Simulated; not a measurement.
## Calculated ³³S NMR of the central transition for Rb2TaCuS4

Cell: a Materials Project structure (computed, not necessarily an observed phase).

```cif
data_Rb2TaCuS4
_symmetry_space_group_name_H-M 'Fddd:1'
_symmetry_Int_Tables_number 70
_cell_length_a 5.6126
_cell_length_b 13.8416
_cell_length_c 24.3265
_cell_angle_alpha 90.000
_cell_angle_beta 90.000
_cell_angle_gamma 90.000
loop_
_atom_site_label
_atom_site_type_symbol
_atom_site_symmetry_multiplicity
_atom_site_Wyckoff_symbol
_atom_site_fract_x
_atom_site_fract_y
_atom_site_fract_z
Rb Rb 16 g 0.5000 0.5000 0.8225
Ta Ta 8 a 0.0000 0.0000 0.0000
Cu Cu 8 b 0.5000 0.5000 0.5000
S S 32 h 0.5082 0.3455 0.6965
```

One atom of each set is listed; the run and its k-mesh use a cell of 16 atoms with edges of 13.99, 12.48, 7.47 Å.

The numbers come from a DFT calculation (r2SCAN, plane waves and PAW (field gradients read without the response of the frozen cores, which leaves them typically 4 to 6 % off), scalar-relativistic, 500 eV cutoff, Γ-centred 6×6×6 k-points, Fermi–Dirac smearing 0.02 eV).

³³S has I = 3/2 and Q = -69.40 mb (Pyykkö 2018); at 14.1 T its Larmor frequency is ν₀ = 46.1 MHz. Only the quadrupole interaction is simulated: positions count from each site's isotropic chemical shift, and shift anisotropy, dipolar and J coupling are left out.

(1) What does the ³³S spectrum (static powder) show for each site?

Results:

(1) 

```tsv
site	first shell	C_Q (MHz)	η	P_Q (MHz)	δ_QIS (ppm)	breadth (kHz)
S	1 Ta at 2.30 Å, 1 Cu at 2.35 Å, angle 74°	-7.07	0.31	7.19	-606	180
```

δ_QIS = −(ν_Q²/30ν₀²)[I(I+1) − 3/4](1 + η²/3) × 10⁶ ppm with ν_Q = 3|C_Q|/[2I(2I−1)]; it falls as 1/B₀² in ppm, and the breadth as 1/B₀ in kHz.

The largest force is 0.3 eV/Å, so the atoms aren't at the calculated equilibrium and relaxing them would move these values. Without spin–orbit coupling the gradients at and beside Ta can be off by some per cent, at some sites by more.

The run took 4.5 min of wall time (4.5 min of CPU time) and 2.6 GiB at its peak, on 1 thread of Intel Xeon 6975P-C (Granite Rapids) (x86_64; 16 cores open to the job, memory cap 3.0 GiB, no GPU), a shared host with a load of 0.4 a core.
